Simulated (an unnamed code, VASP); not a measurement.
MgS (Niningerite), level by level in two programs

```xyz
2
Lattice="0.0000 2.6527 2.6527 2.6527 0.0000 2.6527 2.6527 2.6527 0.0000" Properties=species:S:1:pos:R:3 pbc="T T T"
S     2.6527    2.6527    2.6527
Mg    0.0000    0.0000    0.0000
```

Single points on this cell with VASP 6.6.1 and the unnamed code. Each row is one pair of runs. Alike in all rows: spin: off; k mesh: 9 × 9 × 9; smearing: fermi-dirac, width 0.05 eV.

| level | VASP's potentials, cutoff | unnamed code's potentials, cutoff | gap on the k mesh at the Fermi level (eV), VASP | gap on the k mesh at the Fermi level (eV), the unnamed code | least direct gap on the mesh (eV), VASP | least direct gap on the mesh (eV), the unnamed code | pressure (GPa), VASP | pressure (GPa), the unnamed code |
| --- | --- | --- | --- | --- | --- | --- | --- | --- |
| LDA | VASP PAW LDA potentials, release 64 (S, Mg), 520 eV | unnamed-code PAW, 420 eV | 2.56 | 2.57 | 3.05 | 3.05 | -7.4 | -6.9 |
| PBEsol | VASP PAW PBE potentials, release 64 (S, Mg), 520 eV | unnamed-code PAW, 420 eV | 2.71 | 2.71 | 3.16 | 3.16 | -5.0 | -4.8 |
| r2SCAN | VASP PAW PBE potentials, release 64 (S, Mg), 520 eV | unnamed-code PAW, 500 eV | 3.43 | 3.46 | 4.14 | 4.17 | -4.6 | -4.1 |
| PBE | VASP PAW PBE potentials, release 64 (S, Mg), 520 eV | unnamed-code PAW, 420 eV | 2.77 | 2.79 | 3.27 | 3.28 | -3.2 | -2.9 |

Gap on the k mesh at the fermi level (eV): the two programs differ by at most 0.031; least direct gap on the mesh (eV): the two programs differ by at most 0.027; pressure (GPa): the two programs differ by at most 0.53.

Caveats: an odd mesh through Γ misses points on the zone boundary, where band edges often lie (VASP); the PAW data sets were made with another functional, which shifts forces and pressure a little (VASP); odd divisions of the mesh miss points on the zone boundary, where band edges often lie, so the gap on the mesh can be too wide (unnamed code); the PAW data sets come from PBE, with cores solved anew for the run's functional, which leaves a small shift of forces and pressure (unnamed code).

Wall times: LDA single point in the unnamed code, 0.79 s on 2 threads; PBE single point in the unnamed code, 0.81 s on 2 threads; r2SCAN single point in the unnamed code, 3 s on 2 threads. Between them, the runs used 1 to 2 threads of various Arm Neoverse and Intel Xeon processors. Each time covers all that its run computed. The hosts were shared, and the unnamed code was a development build.
